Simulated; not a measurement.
Computed with an electronic-structure code, DFT PBE, scalar-relativistic, plane waves, PAW.

Cutoff 420 eV; k points 12×12×8 on the computed 3-atom cell (Γ-centred); Gaussian smearing, width 0.10 eV; no spin polarisation.

Structure with the computed forces (eV/Å) in the last three columns:

```xyz
3
Lattice="3.9363 -0.0134 0.0255 -1.9798 3.4677 -0.0467 0.0352 -0.0541 5.5060" Properties=species:S:1:pos:R:3:forces:R:3 pbc="T T T" pressure_GPa=0.47
Te    0.0122    2.3631    1.3865    0.1150   -0.5220   -0.2520
Te    1.9071    1.1400    4.1256    0.6650   -0.6540   -0.2390
Rh    0.0724   -0.1029   -0.0272   -0.7790    1.1770    0.4910
```

Stress tensor (GPa, compression positive):

```
 0.31  1.49 -1.75
 1.49  0.56  0.55
-1.75  0.55  0.55
```

The PBE single point behind this (3 atoms in its input) took 2.2 min of wall time on one thread (processor not recorded). The program was a development build.
